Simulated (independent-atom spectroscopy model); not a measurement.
## BiIrS: calculated X-ray and electron spectroscopy data

Density 11.964 g/cm³ (from a DFT-relaxed cell); formula mass 433 g/mol; mass fractions Bi 48.2 %, Ir 44.4 %, S 7.4 %.

**X-ray fluorescence.** Calculated with the Sherman equation for a thick sample under monochromatic light: primary fluorescence only, ideal detector. Only a fixed set of main lines is modelled (Kα, Kβ; from Sc Lℓ, Lη, Lα, Lβ1-4,6,15, Lγ1-3; from Gd Mα and Mβ, which are rough), and Siegbahn partners within 80 eV are merged at their weighted mean. Lines under 1 keV or 0.3 % are left out.

Conditions: 17.479 keV photons, incidence 45°, take-off 45° from the surface.

```
energy (keV)  assignment  relative intensity  depth (μm)
       1.979    Ir Mα1,2                 1.6        0.47
       2.052       Ir Mβ                0.67        0.46
       2.422    Bi Mα1,2                 2.1        0.36
       2.525       Bi Mβ                 1.1        0.34
       8.041       Ir Lℓ                 2.1         1.9
       9.167    Ir Lα1,2                53.2         2.3
       9.419       Bi Lℓ                 5.0         2.4
       9.650       Ir Lη                0.90         2.5
      10.510      Ir Lβ4                 4.7         2.8
      10.525      Ir Lβ6                0.76         2.8
      10.708      Ir Lβ1                38.1         2.9
      10.731      Bi Lα2                11.2         2.9
      10.839      Bi Lα1               100.0         2.9
      10.868      Ir Lβ3                 5.9         2.9
      10.919   Ir Lβ2,15                12.2         2.9
      11.712       Bi Lη                 1.5         2.5
      12.480      Bi Lβ6                 1.4         2.8
      12.513      Ir Lγ1                 7.1         2.8
      12.691      Bi Lβ4                 4.9         2.8
      12.841      Ir Lγ2                 1.1         2.6
      12.924      Ir Lγ3                 1.4         2.6
      12.976   Bi Lβ2,15                19.3         2.6
      13.024      Bi Lβ1                56.7         2.6
      13.211      Bi Lβ3                 5.0         2.7
      15.248      Bi Lγ1                11.7         2.6
      15.582      Bi Lγ2                 1.2         2.7
      15.709      Bi Lγ3                 1.4         2.7
```

The depth is the 1/e sampling depth of each line in this geometry.

**Photoelectron survey.** Simulated survey. Each area is atoms × Dirac-Hartree-Slater cross section × dipole angular factor (unpolarised light) × TPP-2M mean free path, with flat transmission and tabulated elemental binding energies, so there are no chemical shifts. The TPP-2M gap parameter is set to 0, which shortens the paths if the solid is an insulator. Listed are full shells bound by more than 14 eV, with kinetic energy above 150 eV and area above 1 % of the strongest (a doublet is listed only if both partners pass the cuts on binding and kinetic energy, and then whole if its stronger partner passes 1 %); Auger lines and the 2s levels of N, O and F are left out, and shallow levels are bands in real solids.

Conditions: photon energy 1486.7 eV, 90° between source and analyser.

```
binding energy (eV)  assignment  relative intensity
               23.8    Bi 5d5/2                14.6
               26.9    Bi 5d3/2                10.1
               48.0    Ir 5p3/2                 8.5
               60.8    Ir 4f7/2                59.2
               63.0    Ir 5p1/2                 3.7
               63.8    Ir 4f5/2                46.5
               92.6    Bi 5p3/2                11.7
               95.2       Ir 5s                 3.9
              119.0    Bi 5p1/2                 4.5
              157.0    Bi 4f7/2               100.0
              159.3       Bi 5s                 4.7
              162.3    Bi 4f5/2                78.3
              162.5     S 2p3/2                 8.2
              163.6     S 2p1/2                 4.2
              230.9        S 2s                12.0
              296.3    Ir 4d5/2                76.0
              311.9    Ir 4d3/2                50.9
              440.1    Bi 4d5/2                84.2
              464.0    Bi 4d3/2                54.5
              495.8    Ir 4p3/2                35.8
              577.8    Ir 4p1/2                12.8
              678.8    Bi 4p3/2                34.7
              691.1       Ir 4s                11.2
              805.2    Bi 4p1/2                 9.8
              939.0       Bi 4s                 8.9
```

**X-ray optical constants.** Calculated from Henke scattering factors for independent atoms, n = 1 − δ + iβ; rough below about 100 eV and near edges. The attenuation length counts photoabsorption alone, and no critical angle is given where β exceeds 0.3 δ.

```tsv
hν (eV)	δ	β	attenuation length (μm)	critical angle (°)
54.3	4.525e-02	1.289e-01	0.0141	–
271	5.938e-03	6.778e-03	0.0537	–
277	5.796e-03	6.651e-03	0.0536	–
415	3.924e-03	4.076e-03	0.0583	–
524.9	3.167e-03	2.759e-03	0.0681	–
1253.6	8.916e-04	3.032e-04	0.260	–
1486.7	6.384e-04	1.807e-04	0.367	2.05
2240	2.636e-04	1.103e-04	0.399	–
4510.8	9.321e-05	2.280e-05	0.959	0.782
8047.8	2.978e-05	2.949e-06	4.16	0.442
```

The total electron density is 2.93 per Å³.

**Electron mean free paths.** Computed with TPP-2M (inelastic) and free-atom Dirac partial waves (elastic, transport); the effective attenuation length for overlayers is L = λ(1 − 0.738 ω) with albedo ω = λ/(λ + λ_tr). The TPP-2M gap parameter is set to 0, which shortens the paths if the solid is an insulator. Both formulas are extrapolated above 2 keV.

TPP-2M valence count per formula unit: 20; free-electron plasmon energy 21.4 eV.

```tsv
energy (eV)	inelastic λ (nm)	elastic (nm)	transport (nm)	albedo	attenuation length (nm)
100	0.484	0.241	0.825	0.370	0.352
175	0.572	0.301	1.47	0.281	0.453
200	0.607	0.317	1.68	0.266	0.488
500	1.04	0.562	2.44	0.298	0.809
1190	1.92	0.895	4.52	0.299	1.50
1400	2.18	0.973	5.26	0.292	1.71
3000	3.95	1.46	12.4	0.242	3.24
8000	8.82	2.57	45.8	0.161	7.77
```
